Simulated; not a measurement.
MgO: no result

The cell (2 atoms) is MgO as a measured crystal structure (space group Fm-3m). Source: COD entry 9006461; the sample's temperature and pressure aren't taken into account, and it need not be the stable phase.

All numbers below come from an electronic-structure code, DFT, r2SCAN, PAW, plane waves, scalar-relativistic.

```yaml
crystal:
  lattice:
    - [0.0, 2.13325, 2.13325]
    - [2.13325, 0.0, 2.13325]
    - [2.13325, 2.13325, 0.0]
  atoms:
    - { symbol: Mg, position: [0.0, 0.0, 0.0] }
    - { symbol: O, position: [0.5, 0.5, 0.5] }
hamiltonian:
  xc: r2scan
  pseudopotentials: { kind: paw }
basis:
  ecutwfc: 500
kpoints:
  mp_grid: { grid: [9, 9, 9] }
scf:
  occupations: { method: fermi_dirac, width: 0.02 }
  lower_state_search: "off"
  algorithm: density_mixing
  max_iter: 60
  mixing: { algorithm: anderson, ndim: 1, beta: 0.7, preconditioner: none }
output:
  forces: true
  stress: true
```

The starting density is a sum of atomic densities corrected by a trained network, so it is already close to self-consistency.

Gaps of semilocal functionals run low against measured ones.

Launched as:
```sh
dft run input.yaml --threads 2 --pin off --max-ram 5120MiB --backend cpu --events-out ev --progress --plain --runs-dir out
```

It took 4.1 s on 2 threads of Arm Neoverse V1, with other jobs on the host, peak memory 0.27 GiB.

| iteration | Harris–Foulkes energy + 2499 (eV) | largest residual (eV) |
| --- | --- | --- |
| 1 | 0.7617 | 6.53e-02 |
| 2 | 0.6827 | 2.42e-03 |
| 3 | 0.6826 | 1.67e-03 |
| 4 | 0.6827 | 1.38e-03 |
| 5 | 0.6827 | 1.21e-03 |
| 6 | 0.6828 | 1.06e-03 |
| 12 | 0.6830 | 4.76e-04 |
| 17 | 0.6830 | 2.45e-04 |
| 22 | 0.6831 | 1.26e-04 |
| 28 | 0.6831 | 5.64e-05 |
| 33 | 0.6831 | 2.90e-05 |
| 39 | 0.6831 | 1.30e-05 |
| 44 | 0.6831 | 6.66e-06 |
| 49 | 0.6831 | 3.42e-06 |
| 55 | 0.6831 | 1.53e-06 |
| 56 | 0.6831 | 1.34e-06 |
| 57 | 0.6831 | 1.17e-06 |
| 58 | 0.6831 | 1.03e-06 |
| 59 | 0.6831 | 8.99e-07 |
| 60 | 0.6831 | 7.87e-07 |

The run ends with: did not converge after 60 iterations: dr2 = 7.87e-7 (threshold 1.00e-7), under the density mixer `anderson` [...]

Task: Diagnose the failure and say what to change.

Result: The residual is still falling at the end, but too slowly: by 4.9 decades in 60 iterations (from 6.5e-02 to 7.9e-07 eV); the run has run out of iterations. The setting at fault is “linear mixing, β 0.7, no preconditioner”: with the default settings (MSR1 mixing, preconditioner none) the same cell converges in 6 iterations, with a gap of 5.25 eV on the k-mesh. Changes that cure it: iteration limit raised to 200 (76 iterations); mixing history raised to 8 (6 iterations); β lowered to 0.175 (29 iterations).
